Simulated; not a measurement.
The system is Ir.

```xyz
1
Lattice="0.0000 1.9156 1.9156 1.9156 0.0000 1.9156 1.9156 1.9156 0.0000" Properties=species:S:1:pos:R:3 pbc="T T T"
Ir    0.0000    0.0000    0.0000
```

Base run:

| Item | Value |
| --- | --- |
| Program | unnamed code |
| Functional | r2SCAN |
| Potentials or basis | all-electron LAPW, scalar-relativistic |
| Cutoff | 284 eV (chosen from the basis error) |
| Basis error allowed | 0.001 eV/atom |
| k mesh | 12 × 12 × 12 |
| Occupations | fermi-dirac, width 0.05 eV |
| Spin | no spin polarisation |

Its results: pressure 3.7 GPa.

**Question.** The run is repeated on the same cell with these changes: functional from r2SCAN to PBEsol. What comes out?

**Answer.** Pressure -0.7 GPa.

Wall time of the runs: PBEsol band structure, 11 s; r2SCAN band structure, 14 s. They ran on one thread of Arm Neoverse V1. This isn't a like-for-like benchmark. The hosts were shared, so the times are rough. The program was a development build.
